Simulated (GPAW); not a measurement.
Runs of GPAW 26.7.0 on BaTiO3. It takes space group P4mm (No. 99, tetragonal). Conventional cell: a = 4.000 Å, b = 4.000 Å, c = 4.018 Å, α = 90.00°, β = 90.00°, γ = 90.00°. Around Ba (site symmetry 4mm) lie 12 O at 2.79 to 2.88 Å. Ti (site symmetry 4mm) has 6 O at 1.89 to 2.13 Å as nearest neighbours. O (site symmetry 2mm) has 2 Ti at 2.00 Å as nearest neighbours. O (site symmetry 4mm) is surrounded by 2 Ti at 1.89 to 2.13 Å. 

```tsv
task	level	potentials or basis	spin	cell	band path	band points	spin axis theta (degrees)	spin axis phi (degrees)	optimizer	gap on the mesh (eV)	pressure (GPa)	relaxed volume (Å³/atom)	largest force (eV/Å)
band structure	MS2	GPAW PAW data sets (gpaw-data 1.2.1), pw	SOC, no magnetisation	as given	GXMGZRAZ,XR,MA	100	0	0	-	2.14	0.0	-	0.22
relaxation of cell and atoms	RPBE+D3	the program's PAW data sets (release 1.2.1) made for this functional, pw	off	relaxed	-	-	-	-	FIRE	1.83	0.0	(b)	0.02
relaxation of cell and atoms	PW91+D4	PAW data sets generated in the run's folder for this functional, pw	off	relaxed	-	-	-	-	BFGS	1.83	-0.1	13.12	0.02
band structure	BP86	PAW data sets generated in the run's folder for this functional, pw	SOC, no magnetisation	as given	GXMGZRAZ,XR,MA	100	90	45	-	(a)	3.7	-	0.29
```

Alike in all rows: k mesh 4 × 4 × 4; cutoff (eV) 800; smearing fermi-dirac 0.05 eV.

Q: Estimate the missing entries.

A: (a) 1.80; (b) 13.59.

Caveats: spin-orbit coupling was added after a scalar SCF, so levels and gaps hold it while energy, forces, pressure and moments don't (some runs); this program's spin-orbit splittings come out too wide for heavy elements (some runs); the real-space grid changes only in steps as the cell moves (some runs); spin-orbit coupling is left out, which moves the levels of the heavy elements (some runs); the PAW data sets were made with another functional, which shifts forces and pressure a little (some runs).

A k mesh can miss the band edges, and rows without SOC leave out spin-orbit coupling on Ba.

Runs at the PBE level aren't shown here.

Wall-clock times with 5 atoms in the input: BP86 band structure, 3.5 min; PW91+D4 cell relaxation, 9 min; MS2 band structure, 9.5 min; RPBE+D3 cell relaxation, 17 min. They ran on one thread of Arm Neoverse V1. This isn't a like-for-like benchmark. The hosts were shared with other jobs, which can slow a run.
